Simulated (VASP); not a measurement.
Here is a VASP 6.6.1 calculation.

POSCAR

```
MgSe
1.0
    4.2222390785      0.0000000000      0.0000000000
   -2.1111195393      3.6565663029      0.0000000000
    0.0000000000      0.0000000000      6.8136073529
Mg Se
2 2
Direct
    0.6666666667      0.3333333333      0.4981288879
    0.3333333333      0.6666666667      0.9981288879
    0.6666666667      0.3333333333      0.8768711121
    0.3333333333      0.6666666667      0.3768711121
```

The input INCAR.step1:

```
ALGO = Normal ; EDIFF = 1E-4
ENCUT = 520 ; GGA = PE
ISMEAR = 0 ; LASPH = T
LCHARG = F ; LREAL = F
LWAVE = T ; NBANDS = 16
NELM = 100 ; PREC = Accurate
SIGMA = 0.01
```

The input INCAR.step2:

```
ALGO = Normal ; EDIFF = 1E-6
ENCUT = 520 ; ISIF = 2
ISMEAR = 0 ; ISTART = 1
LASPH = T ; LCHARG = F
LMIXTAU = T ; LREAL = F
LWAVE = F ; METAGGA = R2SCAN
NBANDS = 16 ; NELM = 100
PREC = Accurate ; SIGMA = 0.01
```

KPOINTS

```
k-points
0
Gamma
  6 6 4
```

Potentials or basis: VASP PAW PBE potentials, release 64 (Mg, Se).

The run is started by

```console
$ cat potpaw_PBE.64/Mg/POTCAR potpaw_PBE.64/Se/POTCAR > POTCAR
$ cp INCAR.step1 INCAR
$ mpirun -np 1 vasp_std > vasp.out
$ cp INCAR.step2 INCAR
$ mpirun -np 1 vasp_std > vasp.out
```

Problem. Predict the band gap on the k mesh.

Solution. 3.34 eV, direct.

Problem. What does it give for the pressure?

Solution. -0.2 GPa.

Forces in eV/Å, atoms in the order of the input:
```
Mg   0.000  0.000  0.002
Mg   0.000  0.000  0.002
Se   0.000  0.000 -0.002
Se   0.000  0.000 -0.002
```

Caveat: the PAW data sets were made with another functional, which shifts forces and pressure a little. r2SCAN opens gaps a little over a GGA but as a rule still falls short of measured ones.

Timing: the r2SCAN single point behind this (4 atoms in its input) needed 3.8 min (wall time) on one MPI rank of AMD EPYC 7R43 (Zen 3). The host was shared, so the time is rough.
